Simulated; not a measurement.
The system is SnS.

```
CELL_PARAMETERS angstrom
11.20000 0.00000 0.00000
0.00000 3.98700 0.00000
0.00000 0.00000 4.33400
ATOMIC_POSITIONS crystal
Sn 0.88060 0.75000 0.88020
Sn 0.61940 0.25000 0.38020
Sn 0.38060 0.75000 0.61980
Sn 0.11940 0.25000 0.11980
S 0.14920 0.75000 0.52070
S 0.35080 0.25000 0.02070
S 0.64920 0.75000 0.97930
S 0.85080 0.25000 0.47930
```

| Quantity | Value |
| --- | --- |
| Program | unnamed code |
| Task | relaxation of cell and atoms |
| Functional | BLYP |
| Dispersion | D4 |
| Potentials or basis | built-in PAW |
| Cutoff | 420 eV (not typed: the program's choice for these potentials) |
| k mesh | 3 × 7 × 6 |
| Occupations | fermi-dirac, width 0.05 eV |
| Spin | no spin polarisation |

At the start: volume 24.19 Å³/atom.

**Question.** How do energy, volume and symmetry change on relaxing?

**Answer.** It ends after 10 steps and the volume is 26.02 Å³/atom (+7.6 %); space group Pnma (No. 62, to 0.05 Å).

The path:
| step | energy change (eV) | largest force (eV/Å) | volume (Å³) |
| --- | --- | --- | --- |
| 1 | 0.0000 | 0.1436 | 193.53 |
| 2 | -0.4816 | 0.0898 | 218.11 |
| 3 | -0.5524 | 0.1018 | 205.66 |
| 4 | -0.5678 | 0.0691 | 210.69 |
| 5 | -0.5751 | 0.0466 | 208.14 |
| 6 | -0.5782 | 0.0307 | 208.08 |
| 7 | -0.5787 | 0.0223 | 208.20 |
| 8 | -0.5791 | 0.0046 | 208.18 |
| 9 | -0.5792 | 0.0043 | 208.19 |
| 10 | -0.5817 | 0.0047 | 208.19 |

Final structure:
```
CELL_PARAMETERS angstrom
11.56910 0.00000 0.00000
0.00000 4.04778 0.00000
0.00000 0.00000 4.44582
ATOMIC_POSITIONS crystal
Sn 0.87687 0.75000 0.85480
Sn 0.62313 0.25000 0.35480
Sn 0.37687 0.75000 0.64520
Sn 0.12313 0.25000 0.14520
S 0.14980 0.75000 0.53839
S 0.35020 0.25000 0.03839
S 0.64980 0.75000 0.96161
S 0.85020 0.25000 0.46161
```

Caveat: the plane-wave basis is chosen anew once the cell has moved, so the energies of steps on either side of that aren't comparable; the PAW data sets come from PBE, with cores solved anew for the run's functional, which leaves a small shift of forces and pressure.

Run time: the BLYP+D4 cell relaxation behind this (8 atoms in its input) took 35 s of wall time on 4 threads of Intel Xeon Platinum 8488C (Sapphire Rapids), with a peak memory of 0.85 GiB. Launch command: `dft run input.yaml --threads 4 --pin off --max-ram 11264MiB --backend cpu --events-out ev --progress --plain --runs-dir out`. The host was shared, so the time is rough. The program was a development build.
